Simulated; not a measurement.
SnS, DFT, PBEsol, all-electron PAW with datasets made for the crystal, scalar-relativistic, run on 1 thread of Arm Neoverse V1 on a shared host.

The cell is COD entry 1537798, as deposited and not checked against the literature; nothing was relaxed. The listed cell was then made from it by scaling, straining or moving an atom.

Command: `dft run input.yaml --threads 1 --pin off --max-ram 3072MiB --backend cpu --events-out ev --progress --plain --runs-dir out`

```yaml
crystal:
  lattice:
    - [0.0, 2.956877185, 2.956877185]
    - [2.956877185, 0.0, 2.956877185]
    - [2.956877185, 2.956877185, 0.0]
  atoms:
    - { symbol: Sn, position: [0.5, 0.5, 0.5] }
    - { symbol: S, position: [0.0, 0.0, 0.0] }
kpoints:
  mp_grid: { grid: [9, 9, 9] }
scf:
  occupations: { method: fermi_dirac, width: 0.03 }
hamiltonian:
  xc: pbesol
  pseudopotentials: { kind: all_electron, datasets: crystal }
output:
  forces: true
  stress: true
  eigenvalues: true
  efg: { contact_densities: true }
```

(1) How large is the problem that the program sets up?

(2) Estimate the wall time and the peak memory.

(3) And the same cell and mesh by frozen-core PAW, asked for forces, stress, eigenvalues, efg, on the same hardware?

## Answers

(1) 35 irreducible k-points, 531 plane waves at Γ, 14 bands.

(2) 4.7 s of wall time for 8 SCF iterations, with a peak of 0.39 GiB. Times on shared machines scatter by tens of per cent.

(3) 3.3 s, peak memory 0.36 GiB.
